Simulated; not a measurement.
# CuNi (R-3m)

Computed with an electronic-structure code, DFT PBE, scalar-relativistic, plane waves, PAW.

Plane waves to 420 eV, a k mesh through Γ of 21×21×21 on the computed 2-atom cell and Gaussian smearing (0.10 eV); no spin polarisation.

The structure is relaxed at this level of theory with its symmetry kept. Whether it is the stable form of this composition wasn't checked.

```
CELL_PARAMETERS angstrom
1.25665 0.72553 4.13618
-1.25665 0.72553 4.13618
0.00000 -1.45106 4.13618
ATOMIC_POSITIONS crystal
Cu 0.00000 0.00000 0.00000
Ni 0.50000 0.50000 0.50000
```

(1) Formation energy from the elements' standard states (uncorrected)?

(2) Density of states at the Fermi level?

(3) Löwdin character within 0.5 eV of the Fermi level?

(4) Bader charges (e)?

Spin polarisation was left out, and a magnetic state may lie lower.

A ferromagnetic start lost its moments in a first run, so spin was left out; other magnetic orders weren't tried.

## Answers

(1) +0.016 eV/atom.

(2) 1.62 states/eV per cell.

(3) Ni 3d 80 %, Cu 3d 12 %.

(4) Cu (1 in the cell) 0.05, Ni (1 in the cell) -0.05.

Cost: 1 run of about 2 core-minutes, on Arm Neoverse V1 (shared hosts).